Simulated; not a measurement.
# A series in temperature on TiSi

All results are calculated. Harmonic phonon free energy (zero-point part included), entropy and heat capacity at constant volume from interpolated force constants; periodic cell, basis, potentials, k mesh and filling as listed.

Structure of every row (space group Amm2, No. 38):
```
TiSi
1.0
      3.7989     0.0000     0.0000
      0.0000     1.8067     2.1395
      0.0000    -1.8067     2.1395
Ti Si
1 1
Direct
  0.00000 0.04484 0.04484
  0.50000 0.55666 0.55666
```

Settings of every row: functional PBEsol; dispersion none; potentials PAW; wave cutoff 421.78 eV; density cutoff 1687.1 eV; k mesh 8x10x10; k shift 0x0x0; occupations cold; smearing width 0.05 eV; spin none; phonon method finite displacements; phonon supercell 2x2x2; dipole term of polar modes left out.

Limits: coarse k mesh, up to 40 meV an atom off; small supercell for force constants; volume not checked for rest; the cell comes from a prototype or a list of computed structures and needn't be the stable phase.

```
row  temperature (K)  phonon heat capacity (k_B/atom)  phonon entropy (k_B/atom)  phonon free energy (meV/atom)
  1              200                                ?                          ?                              ?
  2              300                            2.687                      3.182                            3.9
  3              400                            2.817                      3.975                         -27.07
  4              500                             2.88                      4.611                         -64.16
  5              600                            2.916                       5.14                        -106.24
  6              700                            2.938                      5.591                        -152.52
  7              800                            2.952                      5.984                        -202.43
  8              900                            2.962                      6.333                        -255.53
  9             1000                            2.969                      6.645                        -311.47
```

Question: what phonon heat capacity and phonon entropy should row 1 give?

Worked fit of phonon heat capacity. At high temperature a harmonic heat capacity falls short of its limit by a term in 1/T², so take t = (100 K / T)². The shown rows have t = 0.11111, 0.0625, 0.04, 0.02778, 0.02041, 0.01562, 0.01235, 0.01. Least squares give phonon heat capacity = 2.9995 − 3.0684 × t + 2.31 × t² k_B/atom; a straight line predicts inner rows, each left out in turn, worse (root mean square 0.0024 against 0.00038 k_B/atom). All shown rows lie on it to the printed digit. The constant, 2.9995 k_B/atom, is to be held against the harmonic limit of 3 k_B an atom. The withheld row has t = 0.25, so the fit gives 2.9995 − 3.0684 × (0.25) + 2.31 × (0.25)² = 2.377 k_B/atom.

The calculation gave 2.37 k_B/atom. The fit lies 0.007 k_B/atom (1.2 % of the column's range) above it; its largest miss of a shown row is 0.000 k_B/atom. This row lies beyond the range of the fit.

Worked fit of phonon entropy. Entropy rises as the heat capacity times the change of ln T, so take t = ln(T / 300 K). The shown rows have t = 0, 0.2877, 0.5108, 0.6931, 0.8473, 0.9808, 1.0986, 1.204. Least squares give phonon entropy = 3.1791 + 2.75249 × t + 0.1071 × t² k_B/atom; a straight line predicts inner rows, each left out in turn, worse (root mean square 0.014 against 0.0037 k_B/atom). The rows lie off it by 0.003, -0.005, -0.002, 0.002, 0.003, 0.002, 0.001, -0.003 (root mean square 0.0029 k_B/atom), a smooth pattern that one more power would take up: the form is only approximate. The withheld row has t = -0.4055, so the fit gives 3.1791 + 2.75249 × (-0.4055) + 0.1071 × (-0.4055)² = 2.081 k_B/atom.

The calculation gave 2.151 k_B/atom. The fit lies 0.070 k_B/atom (3.3 % of the value, 1.6 % of the column's range) below it; its largest miss of a shown row is 0.005 k_B/atom. This row lies beyond the range of the fit.

The other values of row 1: phonon free energy 27.09 meV/atom.

The run behind this (2 atoms in its input) took 6.6 min of wall time on one thread of Arm Neoverse V1. The host was shared with other jobs. The program was a development build.
